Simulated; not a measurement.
**Mg3Si: the effect of functional**

Mg3Si:

```
Si Mg
1.0
     3.16840    0.00000    0.00000
     0.00000    5.00014    0.00000
     0.00000    0.00000    5.26472
Si Mg
1 3
Direct
  0.50000 0.00000 0.16437
  0.50000 0.50000 0.84138
  0.00000 0.50000 0.32648
  0.00000 0.00000 0.66778
```

The cell comes from a database or a generator and needn't be the stable form of this composition.

The cell isn't the ideal one: volume scaled by 1.04.

Alike in all runs:

```yaml
Program: an electronic-structure code
Task: single point
Potentials_or_basis: built-in PAW
k_mesh: 9 × 6 × 5
Occupations: fermi-dirac, width 0.05 eV
Spin: no spin polarisation
```

| functional | cutoff | pressure (GPa) | largest force (eV/Å) |
| --- | --- | --- | --- |
| LDA | 420 eV (not typed: the program's choice for these potentials) | -4.1 | 0.05 |
| r2SCAN | 500 eV (not typed: the program's choice for these potentials) | ? | ? |
| PBE | 420 eV (not typed: the program's choice for these potentials) | -1.7 | 0.04 |

Problem. What does the run with functional r2SCAN give?

Solution. Pressure -2.5 GPa; largest force 0.04 eV/Å.

Caveats: the PAW data sets come from PBE, with cores solved anew for the run's functional, which leaves a small shift of forces and pressure (some runs).

Wall time of the runs with 4 atoms in the input: PBE single point, 3.6 s; LDA single point, 4.2 s; r2SCAN single point, 9.9 s. They ran on 2 threads of Arm Neoverse V2. Launch command: `dft run input.yaml --threads 2 --pin off --max-ram 5632MiB --backend cpu --events-out ev --progress --plain --runs-dir out`. This isn't a like-for-like benchmark. The hosts were shared, and the program was a development build.
